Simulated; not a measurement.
## O vacancy: one defect, several hosts

Each run holds one such defect in a supercell of its host and relaxes the ions at the host's lattice; DFT with the program (plane waves and PAW, scalar-relativistic, PBE). A charged cell has a uniform background.

**Question.** In which hosts do the neighbours move most?

**Answer.** 

```
                                         host  source of the cell  atoms in the cell  neighbours in the host (Å)  after relaxing (Å)  change (%)  gap on the mesh (eV)  absolute moment (μB)
                 SiO2 (I-43m, cell charge +2)                  MP                 35                2 Si at 1.61                2.21       +37.8                   3.8      run without spin
SiO2 (P4_12_12, cristobalite, cell charge +1)                  MP                 23                2 Si at 1.61           1.51–1.63        -2.6                   1.2                   1.0
                 WO3 (P2_1/c, cell charge +1)                  MP                 31            2 W at 1.83–1.99           1.97–1.99        +3.3                  none                   0.1
       Al2O3 (R-3c, corundum, cell charge +2)                 COD                 39           4 Al at 1.85–1.97           2.09–2.13       +10.2                   3.3      run without spin
                                WO3 (P-42_1m)                  MP                 31            2 W at 1.82–2.01           1.96–2.00        +3.4                  none                   0.0
                   ZrO2 (P2_1/c, baddeleyite)                 COD                 47           3 Zr at 2.05–2.16           1.99–2.17        -0.8                   0.9      run without spin
                       HfO2 (Fm-3m, fluorite)                  MP                 23                4 Hf at 2.18                2.15        -1.3                   1.2                   0.0
       HfO2 (Fm-3m, fluorite, cell charge +2)                  MP                 23                4 Hf at 2.18                2.27        +4.2                   3.8      run without spin
```

The neighbours move outwards in 5 and inwards in 3 of the 8 cells. The change is +37.8 % in SiO2 (I-43m, cell charge +2) at one end and -2.6 % in SiO2 (P4_12_12, cristobalite, cell charge +1) at the other. The cells differ in charge, which moves the neighbours as the host does.

The perfect cells hold 24 to 48 atoms, so the defects feel their images. No gap above 0.1 eV remains in the cells of WO3 (P2_1/c, cell charge +1) and WO3 (P-42_1m), so the state there may be spread over the cell or only partly filled; the count of electrons, a small gap of the host in PBE or the small cell can cause that. The calculated pressure of the neutral cells reaches 8 GPa. The atoms started on their sites, so minima off the site may be missed. Runs in which the defect rebuilt its surroundings (a neighbour moved by more than 0.75 Å, or the shell split) are left out, so the table shows the tamer cases. This high-symmetry form of HfO2 is unstable when cold, to shifts of the oxygen columns, towards the tetragonal form, which the symmetry of the start holds back wholly or in part.

Run times: 8 timed runs behind this (inputs of 23 to 47 atoms) took 2.8 to 26 min of wall time each (median 5.7 min), on 1 to 4 threads of various AMD EPYC, Arm Neoverse and Intel Xeon processors (where recorded). Launch command of the longest: `dft run input.yaml --threads 4 --pin off --max-ram 8192MiB --backend cpu --events-out ev --progress --plain --runs-dir out`. Some machines were shared, so the times are rough. The program was a development build.
